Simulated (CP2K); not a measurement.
# CaSe (P1) in CP2K: band structure with PBE

Aim: the band structure of CaSe with PBE.

Program: CP2K 2026.2. These are calculated values, not measurements. Logs are shortened: lines on timing, memory, paths and dates and some standing lists are left out, and cuts for length are marked.

**1. The cell of the first run**

The typed cell holds 2 atoms: a = 4.667 Å, b = 4.667 Å, c = 4.667 Å, α = 60.00°, β = 60.00°, γ = 60.00°.

The cell comes from a database or a generator and needn't be the stable form of this composition.

**2. Band structure, PBE (atoms moved at random, drawn with an rms of 0.02 Å)**

Input file case_bands.inp:

```
&GLOBAL
  PROJECT case_bands
  RUN_TYPE ENERGY_FORCE
  PRINT_LEVEL LOW
&END GLOBAL
&FORCE_EVAL
  METHOD QS
  STRESS_TENSOR ANALYTICAL
  &DFT
    BASIS_SET_FILE_NAME BASIS_MOLOPT_UZH
    POTENTIAL_FILE_NAME POTENTIAL_UZH
    &MGRID
      CUTOFF 450
      REL_CUTOFF 60
      NGRIDS 5
    &END MGRID
    &QS
      METHOD GPW
      EPS_DEFAULT 1.0E-10
    &END QS
    &KPOINTS
      SCHEME MONKHORST-PACK 7 7 7
      GAMMA_CENTERED T
      SYMMETRY T
      SYMMETRY_BACKEND SPGLIB
    &END KPOINTS
    &SCF
      SCF_GUESS ATOMIC
      EPS_SCF 1.0E-6
      MAX_SCF 100
      ADDED_MOS 10
      CHOLESKY OFF
      EPS_EIGVAL 1.0E-7
      &DIAGONALIZATION ON
        ALGORITHM STANDARD
      &END DIAGONALIZATION
      &MIXING ON
        METHOD BROYDEN_MIXING
        ALPHA 0.4
        BETA 1.5
        NBUFFER 8
      &END MIXING
      &SMEAR ON
        METHOD FERMI_DIRAC
        ELECTRONIC_TEMPERATURE 580.23
      &END SMEAR
    &END SCF
    &XC
      &XC_FUNCTIONAL PBE
      &END XC_FUNCTIONAL
    &END XC
    &PRINT
      &KPOINTS ON
      &END KPOINTS
      &MULLIKEN ON
      &END MULLIKEN
      &MO ON
        ENERGIES T
        OCCUPATION_NUMBERS T
        &EACH
          QS_SCF 0
        &END EACH
        ADD_LAST NUMERIC
      &END MO
      &BAND_STRUCTURE
        FILE_NAME bands.bs
        ADDED_MOS 6
        &KPOINT_SET
          UNITS B_VECTOR
          NPOINTS 10
          SPECIAL_POINT GAMMA 0.00000000 0.00000000 0.00000000
          SPECIAL_POINT X 0.50000000 0.00000000 0.50000000
          SPECIAL_POINT W 0.50000000 0.25000000 0.75000000
          SPECIAL_POINT K 0.37500000 0.37500000 0.75000000
          SPECIAL_POINT GAMMA 0.00000000 0.00000000 0.00000000
          SPECIAL_POINT L 0.50000000 0.50000000 0.50000000
          SPECIAL_POINT U 0.62500000 0.25000000 0.62500000
          SPECIAL_POINT W 0.50000000 0.25000000 0.75000000
          SPECIAL_POINT L 0.50000000 0.50000000 0.50000000
          SPECIAL_POINT K 0.37500000 0.37500000 0.75000000
        &END KPOINT_SET
        &KPOINT_SET
          UNITS B_VECTOR
          NPOINTS 10
          SPECIAL_POINT U 0.62500000 0.25000000 0.62500000
          SPECIAL_POINT X 0.50000000 0.00000000 0.50000000
        &END KPOINT_SET
      &END BAND_STRUCTURE
    &END PRINT
  &END DFT
  &SUBSYS
    &CELL
      A 4.6669047558 0.0000000000 0.0000000000
      B 2.3334523779 4.0416580756 0.0000000000
      C 2.3334523779 1.3472193585 3.8105117767
      PERIODIC XYZ
    &END CELL
    &COORD
      SCALED
      Se  0.2494720000 0.2496050000 0.2493780000
      Ca  0.0015890000 -0.0022610000 0.0023790000
    &END COORD
    &KIND Se
      BASIS_SET TZVP-MOLOPT-PBE-GTH-q6
      POTENTIAL GTH-PBE-q6
    &END KIND
    &KIND Ca
      BASIS_SET TZVP-MOLOPT-PBE-GTH-q10
      POTENTIAL GTH-PBE-q10
    &END KIND
    &PRINT
      &ATOMIC_COORDINATES ON
      &END ATOMIC_COORDINATES
      &CELL ON
      &END CELL
    &END PRINT
  &END SUBSYS
  &PRINT
    &FORCES ON
    &END FORCES
    &STRESS_TENSOR ON
    &END STRESS_TENSOR
  &END PRINT
&END FORCE_EVAL
```

Potentials or basis: POTENTIAL_UZH Se GTH-PBE-q6, Ca GTH-PBE-q10; TZVP-MOLOPT-PBE-GTH basis.

On the command line:

```
OMP_NUM_THREADS=1 cp2k.psmp -i case_bands.inp -o case_bands.out
```

case_bands.out:

```text

 CP2K| version string:                                       CP2K version 2026.2
 CP2K| Input file name                                            case_bands.inp

 GLOBAL| Force Environment number                                              1
 GLOBAL| Basis set file name                                    BASIS_MOLOPT_UZH
 GLOBAL| Potential file name                                       POTENTIAL_UZH
 GLOBAL| MM Potential file name                                     MM_POTENTIAL
 GLOBAL| Coordinate file name                                      __STD_INPUT__
 GLOBAL| Method name                                                        CP2K
 GLOBAL| Project name                                                 case_bands
 GLOBAL| Run type                                                   ENERGY_FORCE
 GLOBAL| FFT library                                                       FFTW3
[... 6 lines left out ...]
 GLOBAL| Total number of message passing processes                             1
 GLOBAL| Number of threads for this process                                    1
 GLOBAL| CPU model name                          Intel(R) Xeon(R) Platinum 8488C

 CELL| Volume [angstrom^3]:                                            71.874000
 CELL| Vector a [angstrom]:       4.667     0.000     0.000   |a| =     4.666905
 CELL| Vector b [angstrom]:       2.333     4.042     0.000   |b| =     4.666905
 CELL| Vector c [angstrom]:       2.333     1.347     3.811   |c| =     4.666905
 CELL| Angle (b,c), alpha [degree]:                                    60.000000
 CELL| Angle (a,c), beta  [degree]:                                    60.000000
 CELL| Angle (a,b), gamma [degree]:                                    60.000000
 CELL| Numerically orthorhombic:                                              NO
 CELL| Periodicity                                                           XYZ

 CELL_REF| Volume [angstrom^3]:                                        71.874000
 CELL_REF| Vector a [angstrom     4.667     0.000     0.000   |a| =     4.666905
 CELL_REF| Vector b [angstrom     2.333     4.042     0.000   |b| =     4.666905
 CELL_REF| Vector c [angstrom     2.333     1.347     3.811   |c| =     4.666905
 CELL_REF| Angle (b,c), alpha [degree]:                                60.000000
 CELL_REF| Angle (a,c), beta  [degree]:                                60.000000
 CELL_REF| Angle (a,b), gamma [degree]:                                60.000000
 CELL_REF| Numerically orthorhombic:                                          NO
 CELL_REF| Periodicity                                                       XYZ
[... 10 lines left out ...]

  Total number of            - Atomic kinds:                                   2
                             - Atoms:                                          2
                             - Shell sets:                                     2
                             - Shells:                                        14
                             - Primitive Cartesian functions:                 10
                             - Cartesian basis functions:                     34
                             - Spherical basis functions:                     32

  Maximum angular momentum of- Orbital basis functions:                        2
                             - Local part of the GTH pseudopotential:          2
                             - Non-local part of the GTH pseudopotential:      4

 MODULE QUICKSTEP: ATOMIC COORDINATES IN ANGSTROM

   Atom Kind Element         X             Y             Z       Z(eff)     Mass
      1    1 Se   34      2.328615      1.344785      0.950258   6.0000  78.9600
      2    2 Ca   20      0.007691     -0.005933      0.009065  10.0000  40.0780

 SCF PARAMETERS         Density guess:                                    ATOMIC
[... 9 lines left out ...]
                        --------------------------------------------------------
                        level_shift [a.u.]:                             0.000000
                        added MOs                                        10    0
                        --------------------------------------------------------
                        Mixing method:                            BROYDEN_MIXING
                                                charge density mixing in g-space
                        --------------------------------------------------------
                        Smear method:                                FERMI_DIRAC
                        Electronic temperature [K]:                        580.2
                        Electronic temperature [a.u.]:                  1.84E-03
[... 18 lines left out ...]
 BRILLOUIN|     2           0.00583       -0.42857       -0.42857       -0.28571
 BRILLOUIN|     3           0.00583       -0.42857       -0.42857       -0.14286
 BRILLOUIN|     4           0.00583       -0.42857       -0.42857        0.00000
 BRILLOUIN|     5           0.00583       -0.42857       -0.42857        0.14286
 BRILLOUIN|     6           0.00583       -0.42857       -0.42857        0.28571
[... 32 lines left out ...]
 BRILLOUIN|    39           0.00583       -0.42857        0.28571        0.00000
 BRILLOUIN|    40           0.00583       -0.42857        0.28571        0.14286
 [... further k-points ...]
 *******************************************************************************

 Extrapolation method: initial_guess

 Number of electrons:                                                         16
 Number of occupied orbitals:                                                  8
 Number of molecular orbitals:                                                18

 Number of orbital functions:                                                 32
 Number of independent orbital functions:                                     32

 SCF WAVEFUNCTION OPTIMIZATION

  Step     Update method      Time    Convergence         Total energy    Change
  ------------------------------------------------------------------------------
     1 NoMix/Diag. 0.40E+00    1.4     0.97779603       -46.3453241219 -4.63E+01
     2 Broy./Diag. 0.40E+00    1.5     0.03604265       -45.7357798685  6.10E-01
     3 Broy./Diag. 0.40E+00    1.4     0.11927456       -46.0194976212 -2.84E-01
     4 Broy./Diag. 0.40E+00    1.5     0.02573008       -46.2677978009 -2.48E-01
     5 Broy./Diag. 0.40E+00    1.5     0.01074859       -46.2983165033 -3.05E-02
     6 Broy./Diag. 0.40E+00    1.5     0.01157653       -46.2827815813  1.55E-02
     7 Broy./Diag. 0.40E+00    1.5     0.00206826       -46.2818806240  9.01E-04
     8 Broy./Diag. 0.40E+00    1.6     0.00090564       -46.2905633263 -8.68E-03
     9 Broy./Diag. 0.40E+00    1.5     0.00010873       -46.2951044004 -4.54E-03
    10 Broy./Diag. 0.40E+00    1.6     0.00005486       -46.2954932699 -3.89E-04
    11 Broy./Diag. 0.40E+00    1.7     0.00004593       -46.2952600312  2.33E-04
    12 Broy./Diag. 0.40E+00    1.5     0.00003407       -46.2950937998  1.66E-04
    13 Broy./Diag. 0.40E+00    1.6     0.00001351       -46.2950374332  5.64E-05
    14 Broy./Diag. 0.40E+00    1.5     0.00000410       -46.2949929025  4.45E-05
    15 Broy./Diag. 0.40E+00    1.5     0.00000105       -46.2949900731  2.83E-06
    16 Broy./Diag. 0.40E+00    1.7     0.00000030       -46.2949852822  4.79E-06

  *** SCF run converged in    16 steps ***

  Electronic density on regular grids:        -15.9999999997        0.0000000003
  Core density on regular grids:               15.9999999985       -0.0000000015
  Total charge density on r-space grids:       -0.0000000012
  Total charge density g-space grids:          -0.0000000012

  Overlap energy of the core charge distribution:               0.00000000000000
  Self energy of the core charge distribution:                -97.31434679730546
  Core Hamiltonian energy:                                     22.51633496024356
  Hartree energy:                                              35.76753069102912
  Exchange-correlation energy:                                 -7.26450413613748
  Electronic entropic energy:                                  -0.00000000000000
  Fermi energy:                                                 0.11112364301381

  Total energy:                                               -46.29498528217027
  Total energy (extrapolated to T->0):                        -46.29498528217027

 MO| EIGENVALUES AND OCCUPATION NUMBERS FOR K POINT 1
 MO|
 MO|  Index      Eigenvalue [a.u.]        Eigenvalue [eV]             Occupation
 MO|      1              -1.399047             -38.070010               2.000000
 MO|      2              -0.702343             -19.111711               2.000000
 MO|      3              -0.701223             -19.081252               2.000000
 MO|      4              -0.701181             -19.080110               2.000000
 MO|      5              -0.324759              -8.837137               2.000000
 MO|      6               0.001580               0.042987               2.000000
[... 328 lines left out ...]
 MO|     17               0.461444              12.556525               0.000000
 MO|     18               0.627114              17.064632               0.000000
 MO| Sum:                                                              16.000000
 MO| E(Fermi):            0.111124 a.u.          3.023828 eV

 [... the levels of further k-points ...]

 !-----------------------------------------------------------------------------!
                     Mulliken Population Analysis

 #  Atom  Element  Kind  Atomic population                           Net charge
       1     Se       1          6.854157                             -0.854157
       2     Ca       2          9.145843                              0.854157
 # Total charge                             16.000000                 -0.000000

 !-----------------------------------------------------------------------------!

 KPOINTS| Band Structure Calculation
 KPOINTS| Number of k-point sets                                               2
 KPOINTS| Number of added MOs/bands                                            6
 KPOINTS| Number of k-points in set    1                                      91
 KPOINTS| In units of b-vector [2pi/Bohr]
 KPOINTS| Special point     1       GAMMA     0.000000     0.000000     0.000000
 KPOINTS| Special point     2           X     0.500000     0.000000     0.500000
 KPOINTS| Special point     3           W     0.500000     0.250000     0.750000
 KPOINTS| Special point     4           K     0.375000     0.375000     0.750000
 KPOINTS| Special point     5       GAMMA     0.000000     0.000000     0.000000
 KPOINTS| Special point     6           L     0.500000     0.500000     0.500000
 KPOINTS| Special point     7           U     0.625000     0.250000     0.625000
 KPOINTS| Special point     8           W     0.500000     0.250000     0.750000
 KPOINTS| Special point     9           L     0.500000     0.500000     0.500000
 KPOINTS| Special point    10           K     0.375000     0.375000     0.750000
 KPOINTS| Number of k-points in set    2                                      11
 KPOINTS| In units of b-vector [2pi/Bohr]
 KPOINTS| Special point     1           U     0.625000     0.250000     0.625000
 KPOINTS| Special point     2           X     0.500000     0.000000     0.500000

 ENERGY| Total FORCE_EVAL ( QS ) energy [hartree]            -46.294984652473012

 FORCES| Atomic forces [hartree/bohr]
 FORCES|   Atom     x               y               z               |f|
 FORCES|      1  9.49142668E-04 -2.56291916E-04  8.52712057E-04   1.30141277E-03
 FORCES|      2 -9.56590038E-04  2.58702713E-04 -8.59291366E-04   1.31163000E-03
 FORCES| Sum    -7.44736987E-06  2.41079658E-06 -6.57930946E-06
 FORCES| Total atomic force                                       1.02255841E-05

 STRESS| Analytical stress tensor [bar]
 STRESS|                        x                   y                   z
 STRESS|      x        6.11643107953E+02   1.23111164371E+03   8.41143499305E+02
 STRESS|      y        1.23111164371E+03   1.28876275193E+03  -2.23847975783E+02
 STRESS|      z        8.41143499305E+02  -2.23847975783E+02  -1.38017783727E+03
 STRESS| 1/3 Trace                                             1.73409340872E+02
 STRESS| Determinant                                          -4.02180294204E+08

 STRESS| Eigenvectors and eigenvalues of the analytical stress tensor [bar]
 STRESS|                        1                   2                   3
 STRESS| Eigenvalues  -1.83621317972E+03   9.69358243261E+01   2.25950537801E+03
 STRESS|      x          -0.416727630910      0.658097382006      0.627093228662
 STRESS|      y           0.227222118384     -0.592538070831      0.772831639837
 STRESS|      z           0.880175090850      0.464549750202      0.097392705239
```

Wall time 29 s (1 thread of Intel Xeon Platinum 8488C (Sapphire Rapids), shared host); peak memory 0.35 GiB.

Results:

```yaml
Free_energy: -1259.7506 eV
Pressure: 0.0 GPa
Largest_force: 0.067 eV/Å
Band_gap_on_the_k_mesh: 3.09 eV, indirect (least direct gap 3.17 eV)
Band_gap_along_the_path: 3.09 eV, indirect (least direct gap 3.17 eV)
Mulliken_charges: Se -0.85; Ca +0.85 e
```

Forces on the atoms (eV/Å):
```
Se   0.049 -0.013  0.044
Ca  -0.049  0.013 -0.044
```

Levels at the corners of the path, in eV from the valence-band top:
| point | band 4 | band 5 | band 6 | band 7 | band 8 | band 9 | band 10 | band 11 | band 12 | band 13 |
| --- | --- | --- | --- | --- | --- | --- | --- | --- | --- | --- |
| Γ | -20.31 | -10.30 | -0.10 | -0.09 | -0.07 | 3.09 | 5.46 | 5.46 | 7.52 | 7.55 |
| X | -20.32 | -9.98 | -1.23 | -0.06 | -0.04 | 3.58 | 5.07 | 6.17 | 6.18 | 6.20 |
| W | -20.32 | -9.98 | -0.71 | -0.70 | -0.12 | 3.83 | 5.09 | 5.97 | 6.34 | 6.86 |
| K | -20.32 | -9.99 | -0.96 | -0.49 | -0.03 | 3.89 | 5.19 | 5.67 | 6.58 | 6.61 |
| Γ | -20.31 | -10.30 | -0.10 | -0.09 | -0.07 | 3.09 | 5.46 | 5.46 | 7.52 | 7.55 |
| L | -20.31 | -10.06 | -1.22 | -0.01 | -0.01 | 5.12 | 5.59 | 5.62 | 5.89 | 6.45 |
| U | -20.32 | -9.99 | -0.96 | -0.49 | -0.02 | 3.87 | 5.17 | 5.68 | 6.58 | 6.61 |
| W | -20.32 | -9.98 | -0.71 | -0.70 | -0.12 | 3.83 | 5.09 | 5.97 | 6.34 | 6.86 |
| L | -20.31 | -10.06 | -1.22 | -0.01 | -0.01 | 5.12 | 5.59 | 5.62 | 5.89 | 6.45 |
| K | -20.32 | -9.99 | -0.96 | -0.49 | -0.03 | 3.89 | 5.19 | 5.67 | 6.58 | 6.61 |
| U | -20.32 | -9.99 | -0.96 | -0.49 | -0.02 | 3.87 | 5.17 | 5.68 | 6.58 | 6.61 |
| X | -20.32 | -9.98 | -1.23 | -0.06 | -0.04 | 3.58 | 5.07 | 6.17 | 6.18 | 6.20 |

Caveat: Mulliken charges move with the basis; the basis of atomic orbitals isn't converged, which shifts pressures, moduli and gaps.
